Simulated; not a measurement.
A run on SnPt₃ that went wrong

Intended: SnPt₃, PBE, plane waves and PAW. The input:

```yaml
crystal:
  lattice:
    - [4.0, 0.0, 0.0]
    - [0.0, 4.0, 0.0]
    - [0.0, 0.0, 4.0]
  atoms:
    - { symbol: Sn, position: [0.0, 0.0, 0.0] }
    - { symbol: Pt, position: [0.0, 0.5, 0.5] }
    - { symbol: Pt, position: [0.5, 0.0, 0.5] }
    - { symbol: Pt, position: [0.5, 0.5, 0.0] }
basis:
  ecutwfc: 90
kpoints:
  mp_grid: { grid: [10, 10, 10] }
hamiltonian:
  xc: pbe
scf:
  occupations: { method: gaussian, width: 0.1 }
output:
  forces: true
  stress: true
  eigenvalues: true
```

From the log (HF is the Harris–Foulkes energy, dr2 the density residual in eV):

```text
Pseudopotential: Sn, paw, valence charge 14, recommended cutoff 420 eV (normal)
Pseudopotential: Pt, paw, valence charge 18, recommended cutoff 420 eV (normal)
Crystal: 4 atoms, lattice volume = 64.000 Å³
Basis set: ecut = 90 eV, 123 PW (Γ), exchange–correlation on 30×30×30 points (8 copies of the dense FFT grid, shifted against one another)
Bands: 41, of which v1, the nominal top of the filled ones, is band 34 counted from 1 (33 counted from 0)
Symmetry: 48 space group operations
Space group: Pm-3m (ITA 221), of the structure as read, at distance tolerance 4.0e-5 Å
k-points: 56 of 1000
Initial density: superposition of atomic densities, corrected by the library's trained network
SCF iter   1: HF=-42863.985481 eV  Δρ=1.12e0  dr2=6.91e2
SCF iter   2: HF=-42603.139535 eV  Δρ=7.20e-1  dr2=2.92e2
SCF iter   3: HF=-42415.890990 eV  Δρ=1.55e-1  dr2=2.88e1
SCF iter   4: HF=-42412.641052 eV  Δρ=8.23e-2  dr2=3.67e0
   ...
SCF iter  10: HF=-42408.670863 eV  Δρ=2.45e-4  dr2=6.92e-5
SCF iter  11: HF=-42408.670849 eV  Δρ=8.61e-5  dr2=8.28e-6
SCF iter  12: F=-42408.670847 eV  HF=-42408.670847 eV  Δρ=7.54e-6  dr2=3.83e-8
the search or the solves at the SCF's close seem to have found levels that the self-consistency loop had missed (the run counts 2). By its estimate they hold under 1e-12 electrons; where the run keeps them, the occupations were computed again with them
SCF 1 converged in 12 iterations: F = -42408.670847 eV  dr2 = 3.83e-8
SCF converged after 12 iterations
Free energy (F): -42408.670847 eV
E sigma→0 (E₀):  -42408.655775 eV
Entropy (-TS):   -0.030144 eV (-7.536 meV/atom)
Fermi energy:    26.904664 eV
--- Forces (eV/Å), atoms counted from 1 ---
  atom   1  Sn    -0.00000000    -0.00000000    -0.00000000
  atom   2  Pt     0.00000000    -0.00000000     0.00000000
  atom   3  Pt     0.00000000    -0.00000000    -0.00000000
  atom   4  Pt     0.00000000    -0.00000000     0.00000000
--- Stress (GPa, compression-positive) ---
     -194.057082       0.000000       0.000000
        0.000000    -194.057082       0.000000
        0.000000       0.000000    -194.057082
  P = ⅓ Tr σ = -194.0571 GPa (-1940.571 kbar)
```

Task: What is the cause?
A. Cartesian positions typed as fractional ones
B. A cutoff far under the potentials' need
C. A key that the program doesn't know
D. Two atoms' positions swapped
E. Lattice vectors in bohr read as angstrom

Result: B. The plane waves can't represent the pseudo-wavefunctions. The cure is the recommended cutoff.

Fix:

```diff
 basis:
-  ecutwfc: 90
+  ecutwfc: 420
```

With the mended input the run converges and gives a pressure of 10.11 GPa, no gap. The faulty run's energy lay 296 eV per atom higher.

Of two timed runs behind this (PBE single point; inputs of 4 atoms), the shorter took 1.4 s of wall time and the longer 4.2 s, on 2 threads (processor not recorded). The program was a development build.
